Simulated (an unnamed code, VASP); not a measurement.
# One calculation of InP, two programs

```
CELL_PARAMETERS angstrom
4.16811 0.00000 0.00000
-2.08406 3.60969 0.00000
0.00000 0.00000 6.83999
ATOMIC_POSITIONS crystal
In 0.33333 0.66667 0.00020
In 0.66667 0.33333 0.50020
P 0.33333 0.66667 0.37480
P 0.66667 0.33333 0.87480
```

Measurements of this composition are mostly on another form, of space group No. 216.

Alike in both runs: task single point; functional PBE; k mesh 7 × 7 × 4; occupations gaussian, width 0.02 eV; no spin polarisation.

```csv
,VASP,unnamed code
version,VASP 6.6.1,unnamed code
potentials or method,"VASP PAW PBE potentials, release 64 (In_d_GW, P_GW)",unnamed-code PAW
plane-wave cutoff (eV),550,420
valence electrons in the cell,36,36
```

The unnamed code gave:

```
gap on the k mesh at the Fermi level (eV) : 0.66
least direct gap on the mesh (eV)         : 0.66
pressure (GPa)                            : 1.7
```

What did VASP give for the same quantities?

gap on the k mesh at the Fermi level (eV): 0.65; least direct gap on the mesh (eV): 0.65; pressure (GPa): 1.7.

Caveats: spin-orbit coupling is left out, which moves the levels of the heavy elements; odd divisions of the mesh miss points on the zone boundary, where band edges often lie, so the gap on the mesh can be too wide (unnamed code). A hybrid or GW would open this gap; PBE tends to underestimate it.

Time and hardware:

|  | VASP | unnamed code |
| --- | --- | --- |
| wall time | not given | 2.4 s |
| run on | 1 core | 2 threads |
| processor | Intel Xeon Platinum 8375C (Ice Lake) | Intel Xeon Platinum 8488C (Sapphire Rapids) |
| launch command | `python run.py` | `dft run input.yaml --threads 2 --pin off --max-ram 5632MiB --backend cpu --events-out ev --progress --plain --runs-dir out` |

Each run was timed once on a shared host, so it is rough. A run may also have computed things that aren't shown. The unnamed code was a development build. These times show the scale of the cost.
